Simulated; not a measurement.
Input and command of a plane-wave DFT calculation:

```yaml
crystal:
  lattice:
    - [1.4449992602, 0.8342707119, 5.46667]
    - [-1.4449992602, 0.8342707119, 5.46667]
    - [0.0, -1.6685414237, 5.46667]
  atoms:
    - { symbol: W, position: [0.0, 0.0, 0.0] }
    - { symbol: "N", position: [0.177, 0.177, 0.177] }
    - { symbol: "N", position: [0.823, 0.823, 0.823] }
basis:
  ecutwfc: 420
kpoints:
  mp_grid: { grid: [24, 24, 24] }
hamiltonian:
  xc: lda
scf:
  occupations: { method: gaussian, width: 0.15 }
output:
  forces: true
  stress: true
  eigenvalues: true
  write_density: true
  write_potential: true
  elf: true
  volumetric_format: npy
```

```bash
dft run input.yaml --threads 1 --pin off --max-ram 2560MiB --backend cpu --events-out ev --progress --plain --runs-dir out
```

Processor: Intel(R) Xeon(R) 6975P-C (Granite Rapids), 1 thread, on a host shared with other jobs.

Question: Estimate time, memory and problem size.

Answer: About 35 s on 1 thread of Intel(R) Xeon(R) 6975P-C (Granite Rapids) (shared host), peak memory 0.91 GiB. It solves 16 bands at 1313 k points (the mesh reduced by the symmetry that the task leaves, which can be less than the crystal's) with about 781 plane waves, in 6 SCF iterations.
